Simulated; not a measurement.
Wanted: the native input for a run.

- Task: single point
- Functional: PBEsol
- Potentials or basis: all-electron LAPW, scalar-relativistic
- Cutoff: 475 eV (chosen from the basis error)
- Basis error allowed: 0.001 eV/atom
- k mesh: 11 × 11 × 6
- Occupations: fermi-dirac, width 0.05 eV
- Spin: collinear spin, ferromagnetic start
- Starting moments: [1.0, 0.0, 0.0] μB

Crystal: NiO2.

```
Ni O
1.0
     2.79878    0.00000    0.00000
    -1.39939    2.42382    0.00000
     0.00000    0.00000    4.61827
Ni O
1 2
Direct
  0.00000 0.00000 0.50000
  0.33333 0.66667 0.29396
  0.66667 0.33333 0.70604
```

The cell comes from a database or a generator and needn't be the stable form of this composition.

The input as run:

input.yaml

```yaml
crystal:
  lattice:
    - [2.798781865, 0.0, 0.0]
    - [-1.3993909325, 2.4238161948, 0.0]
    - [0.0, 0.0, 4.618273]
  atoms:
    - { symbol: Ni, position: [0.0, 0.0, 0.5], spin: 1.0 }
    - { symbol: O, position: [0.3333333333, 0.6666666667, 0.293961] }
    - { symbol: O, position: [0.6666666667, 0.3333333333, 0.706039] }
kpoints:
  mp_grid: { grid: [11, 11, 6] }
scf:
  occupations: { method: fermi_dirac, width: 0.05 }
hamiltonian:
  xc: pbesol
  pseudopotentials: { kind: all_electron, lapw: { basis_error: 0.001 } }
magnetization:
  spin_polarized: true
output:
  forces: true
  stress: true
  eigenvalues: true
  populations: true
```

Potentials or basis: all-electron LAPW, scalar-relativistic.

The run is started by

```console
$ dft run input.yaml --threads 4 --pin off --max-ram 12288MiB --backend cpu --events-out ev --progress --plain --runs-dir out
```

It gave:

- Pressure: -4.6 GPa
- Largest force: 0.476 eV/Å
- Band gap on the k mesh: 0.90 eV, indirect (least direct gap 1.16 eV)
- Net moment: 0.00 μB per cell
- Absolute moment: 0.00 μB per cell
- Loewdin charges: Ni +1.35; O -0.61 e

Caveat: an odd mesh through Γ misses points on the zone boundary, where band edges often lie; the starting moments weren't kept.

Wall time 41 s on 4 threads of AMD EPYC 7R43 64-Core Processor (Zen 3), with other jobs on the host, peak memory 0.76 GiB.
